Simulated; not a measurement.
**Field gradients of Cd₅B₃O₉F from run to run**

Cell of run 1: a refined structure from the COD, taken as it stands.

```cif
data_Cd5B3O9F
_symmetry_space_group_name_H-M 'Cm'
_symmetry_Int_Tables_number 8
_cell_length_a 8.0570
_cell_length_b 15.9660
_cell_length_c 3.4470
_cell_angle_alpha 90.000
_cell_angle_beta 100.060
_cell_angle_gamma 90.000
loop_
_atom_site_label
_atom_site_type_symbol
_atom_site_symmetry_multiplicity
_atom_site_Wyckoff_symbol
_atom_site_fract_x
_atom_site_fract_y
_atom_site_fract_z
Cd1 Cd 2 a 0.7611 0.0000 0.2177
Cd2 Cd 4 b 0.1466 0.8805 0.9166
Cd4 Cd 4 b 0.5239 0.8242 0.5895
B6 B 4 b 0.3410 0.6955 0.1670
B8 B 2 a 0.4030 0.0000 0.5260
O9 O 4 b 0.3313 0.7706 0.9750
O11 O 4 b 0.3165 0.9246 0.4800
O13 O 4 b 0.7009 0.1437 0.1560
O15 O 2 a 0.5772 0.0000 0.6350
O16 O 4 b 0.4969 0.6728 0.3600
F F 2 a 0.9722 0.0000 0.8290
```

One atom of each set is listed; the run and its k-mesh use a cell of 18 atoms with edges of 8.94, 8.94, 3.45 Å.

Relaxed positions (PBE, cell held):

Cd1 (0.7537, 0.0000, 0.2101)
Cd2 (0.1463, 0.8813, 0.9254)
Cd4 (0.5248, 0.8234, 0.5826)
B6 (0.3436, 0.6969, 0.1661)
B8 (0.4029, 0.0000, 0.5339)
O9 (0.3318, 0.7725, 0.9696)
O11 (0.3167, 0.9246, 0.4878)
O13 (0.7046, 0.1445, 0.1497)
O15 (0.5755, 0.0000, 0.6286)
O16 (0.5002, 0.6741, 0.3728)
F (0.9596, 0.0000, 0.8153)

All runs are DFT with the program (plane waves and PAW, scalar-relativistic unless spin–orbit coupling is named, Γ-centred meshes, Fermi–Dirac smearing where given) in this cell.

Run 1: PBE, atoms as given; 420 eV, 3×3×6 k-points, smearing 0.02 eV.
Run 2: PBE, atoms relaxed; 420 eV, 3×3×6 k-points, smearing 0.02 eV.
Run 3: r2SCAN, at the relaxed atoms; 500 eV, 3×3×6 k-points, smearing 0.02 eV.

| run | Cd1 V_zz (η) | Cd2 V_zz (η) | Cd4 V_zz (η) |
| --- | --- | --- | --- |
| 1 | 4.47 (0.09) | 4.58 (0.98) | 5.08 (0.02) |

The results of the other runs, out of order. V_zz in 10²¹ V/m²; 3 of the 11 sets of like atoms are followed.

| result | Cd1 V_zz (η) | Cd2 V_zz (η) | Cd4 V_zz (η) |
| --- | --- | --- | --- |
| A | 4.98 (0.34) | 5.86 (0.91) | 4.95 (0.12) |
| B | 4.74 (0.31) | 5.30 (0.91) | 4.51 (0.06) |

(1) Which result belongs to which run?

Results:

(1) A is run 3, B is run 2. Taken one at a time, the positions of the atoms (as given or relaxed) move the tensors on these sites by up to 1.30 (largest principal value of the change, on Cd1), the functional (r2SCAN with its higher cutoff) by 0.57 (Cd2). On Cd1 V_xx and V_yy change places between runs (or their axes turn by over 50°), so η hides a larger change.

Without spin–orbit coupling (the program notes it for Cd) the gradients can shift by some per cent, and by up to a factor of two, as the program warns. In run 1 the atoms aren't at the calculated equilibrium (largest force 0.94 eV/Å).

Cost: 3 timed runs behind this (inputs of 18 atoms) took 60 s to 3.5 min of wall time each, on 2 threads of Intel Xeon at 2.5 GHz (Skylake/Cascade Lake). Launch command: `dft run input.yaml --threads 2 --pin off --max-ram 5120MiB --backend cpu --events-out ev --progress --plain --runs-dir out`. The hosts were shared with other jobs. The program was a development build.
